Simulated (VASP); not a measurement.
# TaS2 (P6_3/mmc) in VASP: further runs

One crystal, TaS2, is run at these levels: PBE; tasks: single point, relaxation of cell and atoms.

All numbers are computed with VASP 6.6.1; they aren't measurements. Logs are shortened: lines on timing, memory, paths and dates and some standing lists are left out, and cuts for length are marked.

**1. The crystal as given**

It takes space group P6_3/mmc (No. 194, hexagonal). The conventional cell has a = 3.339 Å, b = 3.339 Å, c = 12.551 Å, α = 90.00°, β = 90.00°, γ = 120.00°. Ta (site symmetry -6m2) has 6 S at 2.47 Å as nearest neighbours. S (site symmetry 3m) has 3 Ta at 2.47 Å as nearest neighbours.

The cell is a database's computed one.

**2. Single point, PBE**

File INCAR:

```
PREC = Accurate ; ENCUT = 520
EDIFF = 1E-6 ; ISMEAR = 0
SIGMA = 0.011 ; LREAL = False
LASPH = True ; NELM = 80
ALGO = Fast ; ISIF = 2
LWAVE = False ; LCHARG = False
GGA = PE
```

File KPOINTS:

```
Automatic mesh
0
Gamma
  9 9 3
```

File POSCAR:

```
TaS2
1.0
    3.3385202152      0.0000000000      0.0000000000
   -1.6692601076      2.8912433174      0.0000000000
    0.0000000000      0.0000000000     12.5510734900
Ta S
2 4
Direct
    0.0000000000      0.0000000000      0.7500000000
    0.0000000000      0.0000000000      0.2500000000
    0.3333333333      0.6666666667      0.3734672200
    0.6666666667      0.3333333333      0.8734672200
    0.6666666667      0.3333333333      0.6265327800
    0.3333333333      0.6666666667      0.1265327800
```

Potentials or basis: VASP PAW PBE potentials, release 64 (Ta_pv, S).

Run with:

```
$ cat potpaw_PBE.64/Ta_pv/POTCAR potpaw_PBE.64/S/POTCAR > POTCAR
$ mpirun -np 1 vasp_std > vasp.out
```

OUTCAR:

```text
PREC = Accurate
   ENCUT = 520
   EDIFF = 1E-6
   ISMEAR = 0
   LREAL = False
   LASPH = True
   NELM = 80
   ISIF = 2
   GGA = PE

 ion  position               nearest neighbor table
   1  0.000  0.000  0.750-   4 2.47   5 2.47   4 2.47   5 2.47   4 2.47   5 2.47
   2  0.000  0.000  0.250-   3 2.47   6 2.47   3 2.47   6 2.47   3 2.47   6 2.47
   3  0.333  0.667  0.373-   2 2.47   2 2.47   2 2.47
   4  0.667  0.333  0.873-   1 2.47   1 2.47   1 2.47
   5  0.667  0.333  0.627-   1 2.47   1 2.47   1 2.47
   6  0.333  0.667  0.127-   2 2.47   2 2.47   2 2.47

  LATTYP: Found a hexagonal cell.
 ALAT       =     3.3385202152
 C/A-ratio  =     3.7594720658

  Lattice vectors:

 A1 = (   3.3385202152,   0.0000000000,   0.0000000000)
 A2 = (  -1.6692601076,   2.8912433174,   0.0000000000)
 A3 = (   0.0000000000,   0.0000000000,  12.5510734900)

Analysis of symmetry for initial positions (statically):
=====================================================================
 Subroutine PRICEL returns:
 Original cell was already a primitive cell.

 Routine SETGRP: Setting up the symmetry group for a
 hexagonal supercell.

 Subroutine GETGRP returns: Found 24 space group operations
 (whereof 12 operations were pure point group operations)
 out of a pool of 24 trial point group operations.

The static configuration has the point symmetry D_3d.
 The point group associated with its full space group is D_6h.

Analysis of symmetry for dynamics (positions and initial velocities):
=====================================================================
 Subroutine PRICEL returns:
 Original cell was already a primitive cell.

 Routine SETGRP: Setting up the symmetry group for a
 hexagonal supercell.

 Subroutine GETGRP returns: Found 24 space group operations
 (whereof 12 operations were pure point group operations)
 out of a pool of 24 trial point group operations.

The dynamic configuration has the point symmetry D_3d.
 The point group associated with its full space group is D_6h.

 Subroutine INISYM returns: Found 24 space group operations
 (whereof 12 operations are pure point group operations),
 and found     1 'primitive' translations

----------------------------------------------------------------------------------------

                                     Primitive cell

  volume of cell :     121.1489

  direct lattice vectors                    reciprocal lattice vectors
     3.338520215  0.000000000  0.000000000     0.299533906  0.172935981  0.000000000
    -1.669260108  2.891243317  0.000000000     0.000000000  0.345871962  0.000000000
     0.000000000  0.000000000 12.551073490     0.000000000  0.000000000  0.079674460

  length of vectors
     3.338520215  3.338520215 12.551073490     0.345871962  0.345871962  0.079674460

  position of ions in fractional coordinates (direct lattice)
     0.000000000  0.000000000  0.750000000
     0.000000000  0.000000000  0.250000000
     0.333333333  0.666666667  0.373467220
     0.666666667  0.333333333  0.873467220
     0.666666667  0.333333333  0.626532780
     0.333333333  0.666666667  0.126532780

  ion indices of the primitive-cell ions
   primitive index   ion index
                 1           1
                 2           2
                 3           3
                 4           4
                 5           5
                 6           6

----------------------------------------------------------------------------------------

 KPOINTS: Automatic mesh

Automatic generation of k-mesh.
 Grid dimensions read from file:
 generate k-points for:    9    9    3

 Generating k-lattice:

  Cartesian coordinates                     Fractional coordinates (reciprocal lattice)
     0.033281545  0.019215109  0.000000000     0.111111111  0.000000000  0.000000000
     0.000000000  0.038430218  0.000000000     0.000000000  0.111111111  0.000000000
     0.000000000  0.000000000  0.026558153     0.000000000  0.000000000  0.333333333

  Length of vectors
     0.038430218  0.038430218  0.026558153

  Shift w.r.t. Gamma in fractional coordinates (k-lattice)
     0.000000000  0.000000000  0.000000000

 Subroutine IBZKPT returns following result:
 ===========================================

 Found     24 irreducible k-points:

 Following reciprocal coordinates:
            Coordinates               Weight
  0.000000  0.000000  0.000000      1.000000
  0.111111 -0.000000  0.000000      6.000000
  0.222222 -0.000000  0.000000      6.000000
  0.333333 -0.000000  0.000000      6.000000
  0.444444 -0.000000  0.000000      6.000000
  0.111111  0.111111  0.000000      6.000000
[... 16 lines left out ...]
  0.333333  0.222222  0.333333     24.000000
  0.333333  0.333333  0.333333      4.000000
   k-points           NKPTS =     24   k-points in BZ     NKDIM =     24   number of bands    NBANDS=     27
   number of dos      NEDOS =    301   number of ions     NIONS =      6
   total plane-waves  NPLWV =  75264
   dimension x,y,z NGX =    28 NGY =   28 NGZ =   96
   dimension x,y,z NGXF=    56 NGYF=   56 NGZF=  192
   ions per type =               2   4
   NGX,Y,Z   is equivalent  to a cutoff of  13.94, 13.94, 12.72 a.u.
   NGXF,Y,Z  is equivalent  to a cutoff of  27.89, 27.89, 25.43 a.u.
 SYSTEM =  unknown system
   PREC   = accura    normal or accurate (medium, high low for compatibility)
   ISTART =      0    job   : 0-new  1-cont  2-samecut
   ICHARG =      2    charge: 1-file 2-atom 10-const
   ISPIN  =      1    spin polarized calculation?
   LNONCOLLINEAR =      F non collinear calculations
   LSORBIT =      F    spin-orbit coupling
   LASPH  =      T    aspherical Exc in radial PAW
   ENCUT  =  520.0 eV  38.22 Ry    6.18 a.u.   6.21  6.21 23.34*2*pi/ulx,y,z
   NELM   =     80;   NELMIN=  2; NELMDL= -5     # of ELM steps
   EDIFF  = 0.1E-05   stopping-criterion for ELM
   LREAL  =      F    real-space projection
   EDIFFG = 0.1E-04   stopping-criterion for IOM
   NSW    =      0    number of steps for IOM
   IBRION =     -1    ionic relax: 0-MD 1-quasi-New 2-CG
   NFREE  =      0    steps in history (QN), initial steepest desc. (CG)
   ISIF   =      2    stress and relaxation
   ISYM   =      2    0-nonsym 1-usesym 2-fastsym
   POTIM  = 0.5000    time-step for ionic-motion
   TEBEG  =    0.0;   TEEND  =   0.0 temperature during run
   PSTRESS=    0.0 pullay stress
   NELECT =      46.0000    total number of electrons
   NUPDOWN=      -1.0000    fix difference up-down
   EMIN   =  10.00;   EMAX   =-10.00  energy-range for DOS
   EFERMI =   0.00;   METHOD = LEGACY
   ISMEAR =     0;   SIGMA  =   0.01  broadening in eV -4-tet -1-fermi 0-gaus
   EFERMI_NEDOS =   21; number of points for ismear=-14 and -15
   IALGO  =     68    algorithm
   IMIX   =      4    mixing-type and parameters
     AMIX     =   0.40;   BMIX     =  1.00
     AMIX_MAG =   1.60;   BMIX_MAG =  1.00
  volume/ion in A,a.u.               =      20.19       136.26
  Fermi-wavevector in a.u.,A,eV,Ry     =   1.185462  2.240198 19.120538  1.405320
  Thomas-Fermi vector in A             =   2.321655
   LORBIT       =      0    0 simple, 1 ext, 2 COOP (PROOUT), +10 PAW based schemes
   GGA     = PE    functional components
   LHFCALC =     F    Hartree Fock is set to
   AEXX    =    0.0000 exact exchange contribution
   IVDW    =     0    specifies the selected vdW correction
   LEPSILON=     F    determine dielectric tensor
   LRPA    =     F    only Hartree local field effects (RPA)
 non-spin polarized calculation
 RMM-DIIS sequential band-by-band and
 Gauss-broadening in eV      SIGMA  =   0.01
  energy-cutoff  :      520.00
  volume of cell :      121.15
 maximum number of plane-waves:      3290
 NGX is ok and might be reduce to    28
   NGX = 13   NGY = 13   NGZ = 47

 number of electron      45.9999995 magnetization

 Free energy of the ion-electron system (eV)
  ---------------------------------------------------
  ext. energy  EPLUGINS =         0.00000000
  ---------------------------------------------------
  free energy    TOTEN  =       -46.41911265 eV

  energy without entropy =      -46.41846380  energy(sigma->0) =      -46.41878822

 E-fermi :   4.2136     XC(G=0): -10.1791

 val. band max:        4.2116694633   @ k =   0.2222   0.2222   0.3333
 cond. band min:       4.2300214382   @ k =   0.2222   0.2222   0.0000
 fundamental gap:      0.0183519749
 Fermi energy:         4.2136197322

 k-point     1 :       0.0000    0.0000    0.0000
  band No.  band energies     occupation
      1     -30.2688      2.00000
      2     -30.2687      2.00000
      3     -30.1641      2.00000
      4     -30.1641      2.00000
      5     -30.1641      2.00000
      6     -30.1641      2.00000
[... 19 lines left out ...]
     26       7.5805      0.00000
     27       7.6203      0.00000

 k-point     2 :       0.1111   -0.0000    0.0000
  band No.  band energies     occupation
      1     -30.2622      2.00000
      2     -30.2621      2.00000
      3     -30.1994      2.00000
      4     -30.1994      2.00000
      5     -30.1722      2.00000
      6     -30.1722      2.00000
[... 19 lines left out ...]
     26       7.4555      0.00000
     27       7.5603      0.00000

 k-point     3 :       0.2222   -0.0000    0.0000
  band No.  band energies     occupation
      1     -30.2877      2.00000
      2     -30.2877      2.00000
      3     -30.2454      2.00000
      4     -30.2454      2.00000
      5     -30.1926      2.00000
      6     -30.1926      2.00000
[... 594 lines left out ...]
      1     -30.4148      2.00000
      2     -30.4148      2.00000
      3     -30.3015      2.00000
      4     -30.3015      2.00000
      5     -30.2082      2.00000
      6     -30.2082      2.00000
[... 19 lines left out ...]
     26       7.1825      0.00000
     27       8.4042      0.00000

 k-point    24 :       0.3333    0.3333    0.3333
  band No.  band energies     occupation
      1     -30.3868      2.00000
      2     -30.3868      2.00000
      3     -30.3509      2.00000
      4     -30.3509      2.00000
      5     -30.2049      2.00000
      6     -30.2049      2.00000
[... 19 lines left out ...]
     26       6.5837      0.00000
     27       8.3797      0.00000

------------------------ aborting loop because EDIFF is reached ----------------------------------------

  FORCE on cell =-STRESS in cart. coord.  units (eV):
  Direction    XX          YY          ZZ          XY          YZ          ZX
  --------------------------------------------------------------------------------------
  -------------------------------------------------------------------------------------
  Total        0.5252973      0.5252973      2.0577810      0.0000000      0.0000000      0.0000000
  in kB        6.9469830      6.9469830     27.2138638      0.0000000      0.0000000      0.0000000
  external PRESSURE =      13.7026099 kB  Pullay stress =       0.0000000 kB

 VOLUME and BASIS-vectors are now :
 -----------------------------------------------------------------------------
  energy-cutoff  :      520.00
  volume of cell :      121.15
      direct lattice vectors                 reciprocal lattice vectors
     3.338520215  0.000000000  0.000000000     0.299533906  0.172935981  0.000000000
    -1.669260108  2.891243317  0.000000000     0.000000000  0.345871962  0.000000000
     0.000000000  0.000000000 12.551073490     0.000000000  0.000000000  0.079674460

 POSITION                                       TOTAL-FORCE (eV/Angst)
 -----------------------------------------------------------------------------------
      0.00000      0.00000      9.41331        -0.000000      0.000000      0.000000
      0.00000      0.00000      3.13777        -0.000000      0.000000      0.000000
     -0.00000      1.92750      4.68741         0.000000     -0.000000      0.210349
      1.66926      0.96375     10.96295         0.000000     -0.000000      0.210349
      1.66926      0.96375      7.86366        -0.000000     -0.000000     -0.210349
     -0.00000      1.92750      1.58812         0.000000      0.000000     -0.210349
 -----------------------------------------------------------------------------------
    total drift:                                0.000000      0.000000      0.000000

  FREE ENERGIE OF THE ION-ELECTRON SYSTEM (eV)
  ---------------------------------------------------
  free  energy   TOTEN  =       -46.4191126502 eV

  energy  without entropy=      -46.4184637961  energy(sigma->0) =      -46.41878822
```

It took 2.2 min on 1 thread of AMD EPYC 7R13 (Zen 3), shared host; peak memory 0.26 GiB.

Results:

- Free energy: -46.4191 eV
- Pressure: 1.4 GPa
- Largest force: 0.210 eV/Å
- Band gap on the k mesh: none (metal or under the smearing width)

Forces in eV/Å, atoms in the order of the input:
```
Ta   0.000  0.000  0.000
Ta   0.000  0.000  0.000
S    0.000  0.000  0.210
S    0.000  0.000  0.210
S    0.000  0.000 -0.210
S    0.000  0.000 -0.210
```

Levels at points of the mesh, in eV from the Fermi level:
```csv
k point,band 20,band 21,band 22,band 23,band 24,band 25
"(0.00, 0.00, 0.00)",-1.31,-1.31,-0.42,0.78,1.65,3.26
```

Caveat: this functional lacks dispersion, which binds the layers, so the pressure and a relaxed spacing across them are unreliable. Spin-orbit coupling is left out, which matters for the levels of Ta.

**3. Relaxation of cell and atoms, PBE**

File INCAR:

```
SYSTEM = TaS2
PREC = Accurate ; ENCUT = 600
EDIFF = 1E-7 ; ISMEAR = -1
SIGMA = 0.05 ; LREAL = .False.
LASPH = .True. ; NELM = 80
ALGO = Fast ; ISIF = 3
LWAVE = .False. ; LCHARG = .False.
GGA = PE ; IBRION = 2
NSW = 60 ; EDIFFG = -0.01
```

File KPOINTS:

```
Automatic mesh
0
Gamma
  9 9 3
  0 0 0
```

POSCAR is that of step 2.

Potentials or basis: VASP PAW PBE potentials, release 64 (Ta_pv, S).

Run with:

```
$ cat potpaw_PBE.64/Ta_pv/POTCAR potpaw_PBE.64/S/POTCAR > POTCAR
$ mpirun -np 1 vasp_std > vasp.out
```

It took 28 min on 1 thread of AMD EPYC 7R13 (Zen 3), shared host; peak memory 0.3 GiB.

Results (log left out):

- Free energy: -46.4769 eV
- Relaxed volume: 22.08 Å³/atom
- Relaxed cell: a = 3.341 Å, b = 3.341 Å, c = 13.702 Å, α = 90.00°, β = 90.00°, γ = 120.00°
- Space group after relaxing (to 0.05 Å): P6_3/mmc (No. 194)
- Energy gained by relaxing: 5.6 meV/atom
- Ionic steps: 15
- Pressure after relaxing: 0.0 GPa
- Largest force after relaxing: 0.006 eV/Å
- Band gap on the k mesh: none (metal or under the smearing width)

Forces on the atoms (eV/Å):
```
Ta   0.000  0.000  0.000
Ta   0.000  0.000  0.000
S    0.000  0.000  0.006
S    0.000  0.000  0.006
S    0.000  0.000 -0.006
S    0.000  0.000 -0.006
```

Step by step:
```
step  energy change (eV)  largest force (eV/Å)  pressure (GPa)  volume (Å³)
   1              0.0000                0.1992            1.45       121.15
   2              0.0150                0.4871           -2.51       124.37
   3             -0.0087                0.0673           -0.12       122.35
   4             -0.0087                0.0626           -0.08       122.33
   5             -0.0107                0.0781            0.11       122.31
   6             -0.0114                0.0944            0.32       122.28
   7             -0.0128                0.0957            0.27       122.56
   8             -0.0166                0.0993            0.15       123.41
   9             -0.0226                0.1038           -0.07       125.11
  10             -0.0296                0.1012           -0.40       128.53
  11             -0.0311                0.0442           -0.71       135.42
  12             -0.0323                0.0561           -0.53       132.34
  13             -0.0333                0.0592            0.28       132.43
  14             -0.0335                0.0242            0.03       132.40
  15             -0.0337                0.0058            0.04       132.46
```

Final structure:
```
Ta S
1.0
     3.34114    0.00000    0.00000
    -1.67057    2.89352    0.00000
     0.00000    0.00000   13.70182
Ta S
2 4
Direct
  0.00000 0.00000 0.75000
  0.00000 0.00000 0.25000
  0.33333 0.66667 0.36400
  0.66667 0.33333 0.86400
  0.66667 0.33333 0.63600
  0.33333 0.66667 0.13600
```

Levels at points of the mesh, in eV from the Fermi level:
| k point | band 20 | band 21 | band 22 | band 23 | band 24 | band 25 |
| --- | --- | --- | --- | --- | --- | --- |
| (0.00, 0.00, 0.00) | -1.31 | -1.31 | -0.96 | 0.77 | 1.38 | 3.22 |

Caveat: this functional lacks dispersion, which binds the layers, so the pressure and a relaxed spacing across them are unreliable. Spin-orbit coupling is left out, which matters for the levels of Ta.

**4. The reference run**

An earlier run on the cell as given: functional PBE; potentials or basis VASP PAW PBE potentials, release 64 (Ta_pv, S); cutoff 520 eV; k mesh 9 × 9 × 3; occupations fermi-dirac, width 0.05 eV; no spin polarisation.

- Pressure: 1.4 GPa
- Largest force: 0.200 eV/Å
- Band gap on the k mesh: none (metal or under the smearing width)

**5. Overview**

| task | cell | cutoff (eV) | smearing | gap on the mesh (eV) | pressure (GPa) | largest force (eV/Å) |
| --- | --- | --- | --- | --- | --- | --- |
| single point | as given | 520 | gaussian 0.011 eV | none | 1.4 | 0.21 |
| relaxation of cell and atoms | relaxed | 600 | fermi-dirac 0.05 eV | none | 0.0 | 0.01 |
| single point | as given | 520 | fermi-dirac 0.05 eV | none | 1.4 | 0.20 |

Alike in all rows: level PBE; potentials or basis VASP PAW PBE potentials, release 64 (Ta_pv, S); no spin polarisation; k mesh 9 × 9 × 3.

Caveats: this functional lacks dispersion, which binds the layers, so the pressure and a relaxed spacing across them are unreliable.

Absolute energies hang on the potentials; compare differences alone.
